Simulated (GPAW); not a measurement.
# MoS2 in GPAW: settings compared, part 2 of 2

GPAW 26.7.0. The steps go on from the part before.

### 4 Dielectric tensor, RPBE

File run.py:

```python
import numpy as np
from ase.dft.bandgap import bandgap
from ase.io import read, write
from gpaw import GPAW, PW
from gpaw.response.df import DielectricFunction

atoms = read('POSCAR')

calc = GPAW(mode=PW(500),
            xc='RPBE',
            kpts={'size': (8, 8, 2), 'gamma': True},
            occupations={'name': 'fermi-dirac', 'width': 0.001},
            nbands=25,
            convergence={'density': 1e-06},
            maxiter=150,
            txt='gpaw.txt')
atoms.calc = calc
energy = atoms.get_potential_energy()
calc.write('gs.gpw')
write('result.traj', atoms)
print(f'Energy: {energy:.6f} eV')
print('Fermi level:', round(calc.get_fermi_level(), 4), 'eV')
print(f'Gap: {bandgap(calc)[0]:.4f} eV, direct: {bandgap(calc, direct=True)[0]:.4f} eV')

for size in [(13, 13, 3)]:
    name = 'x'.join(str(n) for n in size)
    dense = calc.fixed_density(kpts={'size': size, 'gamma': True},
                               nbands=49, convergence={'bands': 43, 'eigenstates': 1e-7},
                               update_fermi_level=True, txt=f'dense-{name}.txt')
    dense.write(f'{name}.gpw', mode='all')
    df = DielectricFunction(f'{name}.gpw', frequencies=np.array([0.0]), hilbert=False, eta=0.001,
                            ecut=80, nbands=43, intraband=False, txt=f'df-{name}.txt')
    for xc in ['RPA']:
        for direction in ['x', 'y', 'z', [0, 1, 1], [1, 0, 1], [1, 1, 0]]:
            e0, e = df.get_macroscopic_dielectric_constant(xc=xc, direction=direction)
            print(f'{name} {xc} {direction}: {e0:.4f} without, {e:.4f} with local fields')
```

File POSCAR:

```
MoS2
1.0
    3.1841260822      0.0000000000      0.0000000000
   -1.5920630411      2.7575340760      0.0000000000
    0.0000000000      0.0000000000     17.3345999500
Mo S
1 2
Direct
    0.0000000000      0.0000000000      0.0000000000
    0.3333333333      0.6666666667      0.9105070200
    0.3333333333      0.6666666667      0.0894929800
```

Potentials or basis: the program's PAW data sets (release 1.2.1) made for this functional, pw.

The run is started by

```
$ OMP_NUM_THREADS=1 python run.py
```

gpaw.txt:

```text
__  _  _
 | _ |_)|_||  |
 |__||  | ||/\| - 26.7.0

Input parameters:
  mode=PW(ecut=500.0),
  convergence={'density': 1e-06},
  kpts=MonkhorstPack(size=(8, 8, 2), gamma=True),
  maxiter=150,
  nbands=25,
  occupations=Occupations(name='fermi-dirac', width=0.001),
  xc=XC(name='RPBE')

Diagonalizing LCAO Hamiltonian
Converting LCAO to pw mode

         S

         S

       Mo

Atoms  # Å, Bohr magnetons
|   | symbol |         x |        y |         z |    initial magnetic moments |
|---|--------|-----------|----------|-----------|-----------------------------|
[... 157 lines left out ...]
maximum number of iterations: 150

SCF iterations
|iter     | |      energy | eigst |  dens |
|---------|-|-------------|-------|-------|
|iter:   1| |  -22.563426 | +0.36 |       |
|iter:   2| |  -21.988409 | -1.29 | -0.96 |
|iter:   3| |  -20.884874 | -1.10 | -1.04 |
|iter:   4| |  -20.872192 | -2.14 | -1.49 |
|iter:   5| |  -20.878733c| -2.67 | -1.79 |
|iter:   6| |  -20.874709c| -3.44 | -2.17 |
|iter:   7| |  -20.874685c| -4.42 | -2.86 |
|iter:   8| |  -20.874685c| -5.42 | -3.39 |
|iter:   9| |  -20.874686c| -6.45 | -4.15 |
|iter:  10| |  -20.874686c| -7.31 | -4.75 |
|iter:  11| |  -20.874686c| -7.98c| -5.57 |
|iter:  12| |  -20.874686c| -8.29c| -6.20c|

Converged in 12 steps
Energy contributions relative to reference atoms: (reference = -131864.447982)

Energy contributions:
  Kinetic:          -0.515437
  Coulomb:          -5.836657
  Zero:             -0.174287
  External:          0.000000
  Xc:              -14.348304
  Entropy:          -0.000000
  Spinorbit:         0.000000
  ----------------------------
  Free energy:     -20.874686
  Extrapolated:    -20.874686

dipole moment: (-9.417399, -8.322133, -64.870855)  # |e|*Ang

Fermi level: 0.414
Eigenvalues  # (at kpt = [0.000, 0.000, 0.000])
| band index |      eig [eV] | occ [0-2] |
|------------|---------------|-----------|
|          0 |       -62.079 |     2.000 |
|        ... |               |           |
|          5 |       -13.916 |     2.000 |
|          6 |        -6.719 |     2.000 |
|          7 |        -3.782 |     2.000 |
|          8 |        -3.782 |     2.000 |
|          9 |        -2.855 |     2.000 |
|         10 |        -2.663 |     2.000 |
[... 8 lines left out ...]
|         19 |         5.097 |     0.000 |
|         20 |         5.599 |     0.000 |
|        ... |               |           |
|         24 |         9.646 |     0.000 |

Gap: 1.755 eV
Transition (v -> c):
  (s=0, k=0, n=12, [0.00, 0.00, 0.00]) -> (s=0, k=13, n=13, [0.38, 0.38, 0.50])
Direct/indirect transitions are different
Direct gap: 1.952 eV
Transition at: (s=0, k=12, n=12, [0.38, 0.38, 0.00])
# Writing to gs.gpw (mode='')
```

stdout:

```text
Energy: -20.874686 eV
Fermi level: 0.4144 eV
Gap: 1.7548 eV, direct: 1.9517 eV
13x13x3 RPA x: 5.7135 without, 5.3445 with local fields
13x13x3 RPA y: 5.7135 without, 5.3445 with local fields
13x13x3 RPA z: 3.3225 without, 1.3718 with local fields
13x13x3 RPA [0, 1, 1]: 4.5180 without, 3.3581 with local fields
13x13x3 RPA [1, 0, 1]: 4.5180 without, 3.3581 with local fields
13x13x3 RPA [1, 1, 0]: 5.7135 without, 5.3445 with local fields
```

Run time: 8.1 min. Hardware: 1 thread of Intel Xeon at 2.50GHz (Skylake/Cascade Lake), shared host; peak memory 0.57 GiB.

What came out:

| Property | Result |
| --- | --- |
| Free energy | -20.8747 eV |
| Band gap on the k mesh | 1.75 eV, indirect (least direct gap 1.95 eV) |
| Electronic dielectric tensor (diagonal) | 5.34, 5.34, 1.37 |

Electronic dielectric tensor:
```
5.34 0.00 0.00
0.00 5.34 0.00
0.00 0.00 1.37
```

Caveat: the long-wavelength limit can be off by several per cent where d states take part.

### 5 Hybrid scf, SCAN0

File run.py:

```python
import numpy as np
from ase.dft.bandgap import bandgap
from ase.io import read, write
from gpaw import GPAW, PW
from gpaw.xc import parametrizedxc

class ScaledMGGA(parametrizedxc.ParametrizedKernel):
    """Weighted sum of Libxc meta-GGA parts, named like '0.75_MGGA_X_..+1.0_MGGA_C_..'."""
    def __init__(self, name):
        super().__init__(name)
        self.type = 'MGGA'

    def calculate(self, e_g, n_sg, dedn_sg, sigma_xg, dedsigma_xg, tau_sg, dedtau_sg):
        e_g[:] = dedsigma_xg[:] = dedtau_sg[:] = 0.0
        for kernel, c in zip(self.kernels, self.coefs):
            e, v, s, t = [np.zeros_like(x) for x in [e_g, dedn_sg, dedsigma_xg, dedtau_sg]]
            kernel.calculate(e, n_sg, v, sigma_xg, s, tau_sg, t)
            e_g += c * e
            dedn_sg += c * v
            dedsigma_xg += c * s
            dedtau_sg += c * t

parametrizedxc.ParametrizedKernel = ScaledMGGA

atoms = read('POSCAR')

calc = GPAW(mode=PW(500),
            xc={'name': '0.750_MGGA_X_SCAN+1.0_MGGA_C_SCAN', 'fraction': 0.25, 'omega': 0.0, 'backend': 'pw'},
            kpts={'size': (3, 3, 1), 'gamma': True},
            occupations={'name': 'fermi-dirac', 'width': 0.001},
            nbands=25,
            convergence={'density': 0.0001},
            maxiter=40,
            txt='gpaw.txt')
atoms.calc = calc
energy = atoms.get_potential_energy()
calc.write('gs.gpw')
write('result.traj', atoms)
print(f'Energy: {energy:.6f} eV')
print('Fermi level:', round(calc.get_fermi_level(), 4), 'eV')
print(f'Gap: {bandgap(calc)[0]:.4f} eV, direct: {bandgap(calc, direct=True)[0]:.4f} eV')
```

POSCAR is that of step 4.

Potentials or basis: GPAW PAW data sets (gpaw-data 1.2.1), pw.

The run is started by

```
$ OMP_NUM_THREADS=1 python run.py
```

gpaw.txt:

```text
__  _  _
 | _ |_)|_||  |
 |__||  | ||/\| - 26.7.0

Input parameters:
  mode=PW(ecut=500.0),
  convergence={'density': 0.0001},
  kpts=MonkhorstPack(size=(3, 3, 1), gamma=True),
  maxiter=40,
  nbands=25,
  occupations=Occupations(name='fermi-dirac', width=0.001),
  xc=XC(name='0.750_MGGA_X_SCAN+1.0_MGGA_C_SCAN', fraction=0.25, omega=0.0, backend='pw')

Diagonalizing LCAO Hamiltonian
Converting LCAO to pw mode

         S

         S

       Mo

Atoms  # Å, Bohr magnetons
|   | symbol |         x |        y |         z |    initial magnetic moments |
|---|--------|-----------|----------|-----------|-----------------------------|
| 0 |     Mo |  0.000000 | 0.000000 |  0.000000 | ( 0.0000,  0.0000,  0.0000) |
| 1 |      S | -0.000000 | 1.838356 | 15.783275 | ( 0.0000,  0.0000,  0.0000) |
| 2 |      S | -0.000000 | 1.838356 |  1.551325 | ( 0.0000,  0.0000,  0.0000) |

[... 170 lines left out ...]
|iter:  20| |  -48.732527c| -5.38 | -3.18 |
|iter:  21| |  -48.732540c| -5.61 | -3.67 |
|iter:  22| |  -48.732544c| -6.40 | -3.94 |
|iter:  23| |  -48.732541c| -6.51 | -3.95 |
|iter:  24| |  -48.732542c| -7.24 | -5.08c|
|iter:  25| |  -48.732542c| -7.53c| -4.51c|

Converged in 25 steps
Energy contributions relative to reference atoms: (reference = -131849.312427)

Energy contributions:
  Kinetic:         -23.493988
  Coulomb:          15.810484
  Zero:             -0.398855
  External:          0.000000
  Xc:             1128.519724
  Entropy:          -0.000000
  Spinorbit:         0.000000
  Hybrid_Xc_Cc:     -1070.258337
  Hybrid_Xc_Vc:       -23.905472
  Hybrid_Xc_Vv:       -75.006098
  ----------------------------
  Free energy:     -48.732542
  Extrapolated:    -48.732542

dipole moment: (-9.456958, -8.391977, -65.307829)  # |e|*Ang

Fermi level: -0.100
Eigenvalues  # (at kpt = [0.000, 0.000, 0.000])
| band index |      eig [eV] | occ [0-2] |
|------------|---------------|-----------|
|          0 |       -68.470 |     2.000 |
|        ... |               |           |
|          5 |       -16.858 |     2.000 |
|          6 |        -8.730 |     2.000 |
|          7 |        -5.304 |     2.000 |
|          8 |        -5.304 |     2.000 |
|          9 |        -4.314 |     2.000 |
|         10 |        -3.968 |     2.000 |
[... 8 lines left out ...]
|         19 |         5.794 |     0.000 |
|         20 |         6.308 |     0.000 |
|        ... |               |           |
|         24 |        10.918 |     0.000 |

Gap: 2.963 eV
Transition (v -> c):
  (s=0, k=0, n=12, [0.00, 0.00, 0.00]) -> (s=0, k=2, n=13, [0.33, 0.33, 0.00])
Direct/indirect transitions are different
Direct gap: 3.017 eV
Transition at: (s=0, k=2, n=12, [0.33, 0.33, 0.00])
# Writing to gs.gpw (mode='')
```

It took 23 min on 1 thread of Arm Neoverse V2, shared host; peak memory 0.4 GiB.

The run converged, but some of its settings lie outside the range that counts as converged, so its numbers aren't taken as properties of the slab.

Results:

| Property | Result |
| --- | --- |
| Free energy | -48.7325 eV |
| Band gap on the k mesh | 2.96 eV, indirect (least direct gap 3.02 eV) |

Caveat: the k mesh is coarse (spacing up to 0.76 Å⁻¹), so the values aren't converged, least of all with exact exchange; the scaled meta-GGA exchange is a class typed in the script.

### 6 The runs side by side

| level | potentials or basis | cutoff (eV) | response k mesh | kernels | coarser k mesh | gap on the mesh (eV) |
| --- | --- | --- | --- | --- | --- | --- |
| PBE | GPAW PAW data sets (gpaw-data 1.2.1), pw | 450 | 24 × 24 × 4 | ["RPA", "ALDA", "Bootstrap"] | 17 × 17 × 3 | 1.75 |
| GLLB-SC | the program's PAW data sets (release 1.2.1) made for this functional, pw | 500 | 13 × 13 × 3 | ["RPA"] | 13 × 13 × 3 | - |
| RPBE | the program's PAW data sets (release 1.2.1) made for this functional, pw | 500 | 13 × 13 × 3 | ["RPA"] | 13 × 13 × 3 | 1.75 |

Alike in all rows: task dielectric tensor; no spin polarisation; cell as given; k mesh 8 × 8 × 2; smearing fermi-dirac 0.001 eV.

Caveats: the long-wavelength limit can be off by several per cent where d states take part; a model potential gives levels but no total energy (some runs); response on these states lacks terms of the Hamiltonian (some runs).

Total energies depend on the potentials used, so only differences within one code and one set of settings carry meaning.
